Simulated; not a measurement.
Runs of the program on Zr. It takes space group Im-3m (No. 229, cubic). The conventional cell has a = 3.620 Å, b = 3.620 Å, c = 3.620 Å, α = 90.00°, β = 90.00°, γ = 90.00°. Zr (site symmetry m-3m) is surrounded by 8 Zr at 3.14 Å. This isn't the form of Zr at room conditions, which is hcp.

```tsv
task	level	spin	cell	points for each segment of the path	q mesh	gap on the mesh (eV)	pressure (GPa)
band structure	PBEsol	off	as given	14	-	none	-7.0
relaxation of cell and atoms	BLYP+D3(BJ)	off	relaxed	-	-	none	0.0
phonons	LDA	off	as given	8	2 × 2 × 2	none	-
band structure	LDA	off	as given	14	-	none	(a)
```

Alike in all rows: potentials or basis built-in PAW; k mesh 10 × 10 × 10; cutoff (eV) 420; smearing fermi-dirac 0.05 eV.

**Question.** Fill in the values left out.

**Answer.** (a) -9.8.

Caveats: the PAW data sets come from PBE, with cores solved anew for the run's functional, which leaves a small shift of forces and pressure; the plane-wave basis is chosen anew once the cell has moved, so the energies of steps on either side of that aren't comparable (some runs); pairwise dispersion overbinds metals, which lowers pressure and volume (some runs); some modes are imaginary (some runs).

A k mesh can miss the band edges, and the runs leave out spin-orbit coupling on Zr.

A gap of «none» marks a metal or a gap under the smearing width.

Runs at the PBE level aren't shown here.

Wall-clock times: PBEsol band structure, 0.87 s; LDA band structure, 0.88 s; BLYP+D3(BJ) cell relaxation, 2.1 s; LDA phonon run, 7.5 s. They ran on 2 threads of Arm Neoverse V2. Launch command: `dft run input.yaml --threads 2 --pin off --max-ram 5632MiB --backend cpu --events-out ev --progress --plain --runs-dir out`. This isn't a like-for-like benchmark. The hosts were shared, so the times are rough. The program was a development build.
